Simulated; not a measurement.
A plane-wave DFT run (scalar-relativistic PAW potentials unless the input names others): input and command.

```yaml
crystal:
  lattice:
    - [0.0, -3.078315657, -3.078315657]
    - [3.078315657, 0.0, -3.078315657]
    - [3.078315657, -3.078315657, 0.0]
  atoms:
    - { symbol: In, position: [0.0, 0.0, 0.0] }
    - { symbol: Te, position: [0.5, 0.5, 0.5] }
basis:
  ecutwfc: 420
kpoints:
  mp_grid: { grid: [12, 11, 13] }
hamiltonian:
  xc: pbesol
scf:
  occupations: { method: gaussian, width: 0.1 }
  max_iter: 60
output:
  forces: true
  eigenvalues: true
  stress: true
```

```bash
dft run input.yaml --threads 2 --pin off --max-ram 6144MiB --backend cpu --events-out ev --progress --plain --runs-dir out
```

Abridged log:
```
Warning: crystal.symmetry: narrowed to the stabiliser of the k-point mesh — unitary ops 48 → 2; excluded 46 operations that carry a point of the 12×11×13 mesh (shift [0, 0, 0]) off the mesh (the run samples exactly the mesh kpoints.mp_grid names, as under crystal.symmetry.detect: false, and its converged state has the mesh's symmetry, not the crystal's; ε∞, the Born charges and the force constants of a linear response (`dielectric:` by the response, `phonons.method: dfpt`) are averaged over those of the crystal's operations that the state keeps within a tolerance, where `mesh_tensors`, `unaver ...
Pseudopotentials: kind: paw
Pseudopotential: In, paw, valence charge 13, recommended cutoff 420 eV (normal)
Pseudopotential: Te, paw, valence charge 16, recommended cutoff 420 eV (normal)
Functional definition: PBEsol
Crystal: 2 atoms, lattice volume = 58.340 Å³
Basis set: ecut = 420 eV, 1139 PW (Γ), exchange–correlation on 60×60×60 points (8 copies of the dense FFT grid, shifted against one another)
Bands: 19, of which v1, the nominal top of the filled ones, is band 15 counted from 1 (14 counted from 0)
Symmetry: 2 space group operations
k-points: 859 of 1716
Initial density: superposition of atomic densities (neutral atoms: chi_scale 0, normalization atom), corrected by the library's trained network
Initial wavefunctions: pseudopotential atomic-orbital guess
Functional: x = pbesol(κ = 0.804, μ = 0.12345679), c = pbesol(β = 0.046)
SCF iter   1: F=—  HF=-12427.504603 eV  |F-HF|=—  |Δ(HF+E_count)|=         —  Δρ=2.99e-3  dr2=6.84e-3  ethr=1.77e-3  ⟨swp⟩=5.9  Hψ=83487  notcnv=0
SCF iter   2: F=—  HF=-12427.500929 eV  |F-HF|=—  |Δ(HF+E_count)|=   3.67e-3  Δρ=1.87e-3  dr2=3.09e-3  ethr=2.36e-5  ⟨swp⟩=2.4  Hψ=29412  notcnv=0
SCF iter   3: F=—  HF=-12427.500345 eV  |F-HF|=—  |Δ(HF+E_count)|=   5.84e-4  Δρ=7.78e-4  dr2=2.27e-4  ethr=1.07e-5  ⟨swp⟩=2.0  Hψ=28585  notcnv=0
SCF iter   4: F=—  HF=-12427.500176 eV  |F-HF|=—  |Δ(HF+E_count)|=   1.70e-4  Δρ=2.62e-4  dr2=7.04e-5  ethr=7.84e-7  ⟨swp⟩=2.0  Hψ=28597  notcnv=0
SCF iter   5: F=—  HF=-12427.500178 eV  |F-HF|=—  |Δ(HF+E_count)|=   2.07e-6  Δρ=1.65e-4  dr2=2.24e-5  ethr=2.43e-7  ⟨swp⟩=1.1  Hψ=16224  notcnv=0
SCF iter   6: F=—  HF=-12427.500174 eV  |F-HF|=—  |Δ(HF+E_count)|=   3.91e-6  Δρ=3.06e-5  dr2=9.52e-7  ethr=7.72e-8  ⟨swp⟩=2.8  Hψ=27931  notcnv=0
SCF iter   7: F=-12427.500174 eV  HF=-12427.500174 eV  |F-HF|=3.75e-9  |Δ(HF+E_count)|=   1.62e-7  Δρ=4.59e-6  dr2=2.24e-8  ethr=3.45e-10  ⟨swp⟩=4.4  Hψ=83003  notcnv=0
SCF 1 converged in 7 iterations: F = -12427.500174 eV  dr2 = 2.24e-8
SCF converged after 7 iterations
Free energy (F): -12427.500174 eV
Harris-Foulkes:  -12427.500174 eV  (|F-HF|=3.75e-9)
Internal energy: -12427.496370 eV  (E = F + TS)
E sigma→0 (E₀):  -12427.498272 eV
Entropy (-TS):   -0.003804 eV (-1.902 meV/atom)
Fermi energy:    9.759911 eV
--- Forces (eV/Å), atoms counted from 1 ---
  atom   1  In     0.00000000     0.00000000     0.00000000
  atom   2  Te     0.00000000     0.00000000     0.00000000
--- Stress (GPa, compression-positive) ---
       -0.024989      -0.052266      -0.011672
       -0.052266       0.094248       0.068300
       -0.011672       0.068300       0.076621
  P = ⅓ Tr σ = 0.0486 GPa (0.486 kbar)
```

One setting here is unusual or wrong in general: a mesh that breaks the symmetry (kpoints.mp_grid.grid: [12, 12, 12] → [12, 11, 13]). For this cell it did little harm to the result: the run converged in 7 SCF iterations with an energy at zero smearing 0.50 meV/atom above the reference's, pressure 0.05 GPa, largest force 0.000 eV/Å, no gap on the mesh. The program drops the symmetry operations that the mesh breaks, which leaves more k-points to solve, 859 here. The stress tensor, though, breaks the crystal's symmetry by up to 0.07 GPa, which comes from the mesh. A reference run on usual settings, whose relaxation ended at this geometry, converged, and the end of its own relaxation has pressure 0.02 GPa, largest force 0.000 eV/Å, no gap on the mesh.

Of two timed runs behind this (inputs of 2 atoms), the shorter needed 4.2 s of wall time and the longer 19 s, on 2 threads (processor not recorded). Among them: PBEsol cell relaxation, 4.2 s. The program was a development build.
